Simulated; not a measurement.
# Structures of BiTeBr: which is lowest?

Plane-wave DFT with scalar-relativistic PAW potentials, cutoff 420 eV, Γ-centred meshes chosen by cell and gap, Gaussian smearing with energies taken to zero width. Every cell was relaxed (cell and atoms) in a run of its own, within the symmetry of its start. Functional: PBEsol.

Relaxed structures (starts from databases or built by putting these elements on another compound's sites):
A. P4/nmm, 6 atoms in the computed cell, a = 5.980 Å, c = 6.048 Å; sites (symmetry × multiplicity) Bi 4mm × 2, Br 4mm × 2, Te -4m2 × 2; start: built
B. P3m1, 3 atoms in the computed cell, a = 4.265 Å, c = 6.546 Å; sites (symmetry × multiplicity) Bi 3m. × 1, Te 3m. × 1, Br 3m. × 1; start: database

Q: Rank them by energy. Could pressure change the order?

A:
| structure | group | E − E(lowest) (meV/atom) | V (Å³/atom) | gap on mesh (eV) |
| --- | --- | --- | --- | --- |
| B | P3m1 | 0.0 | 34.37 | 1.09 |
| A | P4/nmm | 175 | 36.05 | 0.48 |

B is lowest, 175 meV/atom under A. The lowest is also the densest of these, so pressure wouldn't bring one of the others in at first order. Other structures may lie lower than all of these, and vibrations aren't counted.

Spin-orbit coupling is left out, which matters for the bands of heavy elements. For Tl, Pb and Bi spin-orbit coupling shifts energies too.

Of two timed runs behind this (PBEsol cell relaxation; inputs of 3 to 6 atoms), the shorter took 33 s of wall time and the longer 13 min, on one thread of Arm Neoverse V1 or Intel Xeon Platinum 8488C (Sapphire Rapids). Launch command of the longer: `dft run input.yaml --threads 1 --pin off --max-ram 2560MiB --backend cpu --events-out ev --progress --plain --runs-dir out`. The hosts were shared with other jobs. The program was a development build.
